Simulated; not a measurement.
**Sn2P2O7 — ¹¹⁹Sn Mössbauer parameters**

Cell: a computed structure from the Materials Project (it need not be an observed phase), atoms as given.

Space group C2/c (No. 15); a = 7.0849, b = 9.6771, c = 9.5356 Å, β = 99.96°.

```
site  Wyckoff  site symmetry       x       y       z
  Sn       8f              1  0.5009  0.1928  0.9945
   P       8f              1  0.7977  0.0230  0.2849
  O9       8f              1  0.8311  0.8814  0.3525
 O10       8f              1  0.7402  0.1379  0.3832
 O11       8f              1  0.6570  0.0184  0.1419
 O13       4e              2  0.5000  0.5852  0.2500
```

One atom of each set is listed; the run and its k-mesh use a cell of 22 atoms with edges of 6.00, 6.00, 9.54 Å.

Computed with an electronic-structure code: DFT, r2SCAN, plane waves and PAW, scalar-relativistic, 500 eV cutoff, Γ-centred 4×4×3 k-points, Fermi–Dirac smearing 0.02 eV.

Isomer shifts (against SnO₂) follow from the electron density at the nucleus, δ = α(ρ − ρ₀), with α = 0.093 mm s⁻¹ a₀³ and ρ₀ = 183072.84 a₀⁻³ from a line fitted to 8 measured compounds at this level of theory (rms miss 0.14 mm/s). ΔE_Q = ½eQV_zz(1 + η²/3)^½ with Q = -0.132 b for the 23.9 keV state.

Q: Where do the absorption lines lie?

A: Sn (4 atoms a cell): δ = 4.28, |ΔE_Q| = 0.81 mm/s, a doublet at 3.88 and 4.69 mm/s.

At this cell the principal stresses reach 5 GPa in size with r2SCAN, which can matter for small gradients. The largest force is 0.7 eV/Å, so the atoms aren't at the calculated equilibrium and relaxing them would move these values. Without spin–orbit coupling (the program notes it for Sn) the gradients can shift by some per cent, and by up to a factor of two, as the program warns. With these PAW files V_zz is typically within 2 to 3 % of all-electron values, but misses above 10 % occur on Sn. Shifts outside the range of the fitted compounds (-0.5 to 3.2 mm/s for Sn) are extrapolations.

The run took 2.3 min of wall time (2.3 min of CPU time) and 1.4 GiB at its peak, on 1 thread of Arm Neoverse V1 (aarch64; 8 cores open to the job, memory cap 2.5 GiB, no GPU), a shared host with a load of 0.8 a core.
